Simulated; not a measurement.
**VClO**

Computed with an electronic-structure code (plane waves, PAW, 420 eV cutoff): PBE with spin–orbit coupling, two-component spinors, 8×8×4 k-mesh, Gaussian smearing of 0.05 eV. The datasets are the program's generated set soft_2.

```xyz
6
Lattice="3.3357 0.0000 0.0000 0.0000 3.8156 0.0000 0.0000 0.0000 8.9729" Properties=species:S:1:pos:R:3 pbc="T T T"
V     0.0000    1.9078    0.8740
V     1.6678    0.0000    8.0989
Cl    1.6678    1.9078    2.5545
Cl    0.0000    0.0000    6.4184
O     1.6678    1.9078    8.5548
O     0.0000    0.0000    0.4181
```

The chain of runs began from a cell as deposited in COD, expanded in volume. The relaxation kept the space group but changed the cell's proportions, one axis by 8 % at equal volume, so the results may not describe the measured structure. The database's entry of this formula in the relaxed cell's space group, Pmmn, has axes of 3.300 × 3.780 × 7.910 Å and 16.45 Å³/atom (1975), the relaxed one 3.336 × 3.816 × 8.973 Å and 19.03.

Magnetic state: ferromagnetic, site spin moments V 1.70; O 0.29 μB, along [001] (Cartesian), which lowers the symmetry.

The run above is the reference. The same cell was run again with other input settings; several of them aren't fit for production, so the rows show the settings' effect and aren't properties of the material.

```tsv
keys changed	outcome	ΔE (meV/atom)	P (GPa)	gap on the mesh (eV)	cell moment (μB)	largest force component (eV/Å)	SCF iterations	rough core-seconds	new warnings
none (reference)	converged	0.0	0.0	metal	4.00	0.009	–	–	–
scf.occupations.method: "gaussian" → "cold"; scf.occupations.width: 0.05 → 0.3	converged	0.0	0.0	metal	4.00	0.041	16	240	–
hamiltonian.xc: "pbe" → "revpbe"; basis.ecutwfc: 420 → "500 eV"; kpoints.mp_grid.grid: [8, 8, 4] → [5, 5, 3]	converged	–	2.1	metal	4.00	0.173	15	100	–
basis.xc_grid: 2	converged	0.0	0.0	metal	4.00	0.009	16	230	–
```

ΔE is the energy with the smearing extrapolated to zero. It is left out where the change alters the Hamiltonian or the spin treatment. The varied runs start from atomic densities (corrected by the program's trained start where that serves), with the default search for lower states unless a row changes it, while the reference went on from a saved state, so a magnet may end in another state whatever the setting.

(1) What happens with these changes: scf.algorithm: "direct_min"; hamiltonian.xc: "pbe" → "rpbe"?

Answer:

(1) outcome converged, P (GPa) 2.7, gap on the mesh (eV) metal, cell moment (μB) 4.00, largest force component (eV/Å) 0.254, SCF iterations 14, rough core-seconds 700.

2 further runs (cut off, refused for memory, with changed atoms or starts, or in doubt) are left out.

Of the reference: Site moments are of spin, integrated over Gaussian weights of 0.5 Å, which gives about a tenth less on f atoms than spheres do. The structure is built of weakly bound layers, and this functional has no dispersion term, so their spacing and all that hangs on it (volume, the soft elastic constants, low modes, dielectric constants) are poorly given. Compounds of this kind are often insulators, Mott or charge-transfer ones with an open 3d shell, so the metal found may come from the functional, which lacks a U or exact exchange, or from the structure. Only parallel moments were tried, so the real magnetic order may be another.

Hardware for the timed runs behind this: 4 threads of Arm Neoverse V2. The hosts were shared, and the program was a development build.
